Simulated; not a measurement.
Crystal: B5W2.

```
W B
1.0
     1.50550    0.86920    7.04643
    -1.50550    0.86920    7.04643
     0.00000   -1.73840    7.04643
W B
2 5
Direct
  0.92500 0.92500 0.92500
  0.07500 0.07500 0.07500
  0.50000 0.50000 0.50000
  0.66700 0.66700 0.66700
  0.33300 0.33300 0.33300
  0.81400 0.81400 0.81400
  0.18600 0.18600 0.18600
```

The cell isn't the ideal one: strained by +1 %.

- Program: an electronic-structure code
- Task: relaxation of the atoms
- Functional: PBE
- Potentials or basis: built-in PAW
- Cutoff: 420 eV (not typed: the program's choice for these potentials)
- k mesh: 7 × 7 × 7
- Occupations: fermi-dirac, width 0.05 eV
- Spin: no spin polarisation

At the start: volume 7.90 Å³/atom.

Problem. Where does the relaxation end?

Solution. Over 5 steps the energy falls by 5.3 meV/atom; space group R-3m (No. 166, to 0.05 Å).

Step by step:
```csv
step,energy change (eV),largest force (eV/Å)
1,0.0000,0.4779
2,-0.0284,0.2538
3,-0.0369,0.0105
4,-0.0369,0.0105
5,-0.0369,0.0015
```

Final structure:
```xyz
7
Lattice="1.5055 0.8692 7.0464 -1.5055 0.8692 7.0464 0.0000 -1.7384 7.0464" Properties=species:S:1:pos:R:3 pbc="T T T"
W     0.0000    0.0000   19.5267
W     0.0000    0.0000    1.6126
B     0.0000    0.0000   10.5697
B     0.0000    0.0000   14.1422
B     0.0000    0.0000    6.9971
B     0.0000    0.0000   17.2231
B     0.0000    0.0000    3.9162
```

Caveat: the thresholds are loose for stress.

Cost: a run of the PBE relaxation behind this (7 atoms in its input) needed 8.2 s (wall time) on 4 threads of Arm Neoverse N1, with a peak memory of 0.4 GiB. Launch command: `dft run input.yaml --threads 4 --pin off --max-ram 11264MiB --backend cpu --events-out ev --progress --plain --runs-dir out`. The host was shared, so the time is rough. The program was a development build.
